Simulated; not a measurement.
The system is MnAu.

```xyz
2
Lattice="3.2078 0.0000 0.0000 0.0000 3.2078 0.0000 0.0000 0.0000 3.2078" Properties=species:S:1:pos:R:3 pbc="T T T"
Au    0.0000    0.0000    0.0000
Mn    1.6039    1.6039    1.6039
```

The cell comes from a database or a generator and needn't be the stable form of this composition.

Base run:

```yaml
Program: an electronic-structure code
Functional: PBE
Potentials_or_basis: built-in PAW
Cutoff: "420 eV (not typed: the program's choice for these potentials)"
k_mesh: 8 × 8 × 8
Occupations: fermi-dirac, width 0.05 eV
Spin: no spin polarisation
```

Its results: band gap on the k mesh none (metal or under the smearing width); pressure -17.6 GPa.

Question: The run is repeated on the same cell with these changes: spin from no spin polarisation to collinear spin, ferromagnetic start. What comes out?

Answer: Band gap on the k mesh none (metal or under the smearing width); pressure 0.6 GPa; net moment 4.06 μB per cell; site moments Au +0.08; Mn +3.90 μB.

Run times: of two timed runs behind this (PBE single point; inputs of 2 atoms), the shorter took 1.9 s of wall time and the longer 5.5 s, on 2 threads of Arm Neoverse N1. The hosts were shared with other jobs. The program was a development build.
